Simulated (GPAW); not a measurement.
Set up this calculation in GPAW 26.7.0, as an ASE script.

```yaml
Task: single point
Functional: PBE
Potentials_or_basis: GPAW PAW data sets (gpaw-data 1.2.1)
Cutoff: 500 eV
Basis: pw
k_mesh: 7 × 7 × 5
Occupations: fermi-dirac, width 0.05 eV
Spin: no spin polarisation
Maxiter: 120
Convergence: default
```

The structure of ZrH lies in ZrH.xyz:

```xyz
4
Lattice="3.2427916985 0.0000000000 0.0000000000 0.0000000000 3.2427916985 0.0000000000 0.0000000000 0.0000000000 4.9480000000" Properties=species:S:1:pos:R:3 pbc="T T T"
Zr     1.6213958492      0.0000000000      2.4740000000
Zr     0.0000000000      1.6213958492      0.0000000000
H      0.0000000000      0.0000000000      1.2370000000
H      0.0000000000      0.0000000000      3.7110000000
```

These files were run (other wordings do the same):

run.py

```python
from ase.dft.bandgap import bandgap
from ase.io import read, write
from ase.units import GPa
from gpaw import GPAW, PW

atoms = read('ZrH.xyz')

calc = GPAW(mode=PW(500),
            xc='PBE',
            kpts={'size': (7, 7, 5), 'gamma': True},
            occupations={'name': 'fermi-dirac', 'width': 0.05},
            nbands=28,
            maxiter=120,
            txt='gpaw.txt')
atoms.calc = calc
energy = atoms.get_potential_energy()
forces = atoms.get_forces()
stress = atoms.get_stress()
calc.write('gs.gpw')
write('result.traj', atoms)
print(f'Energy: {energy:.6f} eV')
print('Forces (eV/A):')
print(forces.round(4))
print('Stress (GPa):', (stress / GPa).round(3))
print('Fermi level:', round(calc.get_fermi_level(), 4), 'eV')
print(f'Gap: {bandgap(calc)[0]:.4f} eV, direct: {bandgap(calc, direct=True)[0]:.4f} eV')
```

Potentials or basis: GPAW PAW data sets (gpaw-data 1.2.1), pw.

Run with:

```bash
$ OMP_NUM_THREADS=1 python run.py
```

Results of the run:

The pressure is 0.0 GPa and the band gap on the k mesh is none (metal or under the smearing width).

Caveat: the cutoff is short for stress and forces, so pressures can be off by a GPa or more.

Wall time 26 s on 1 thread of Arm Neoverse V2, on a shared host, peak memory 0.17 GiB.
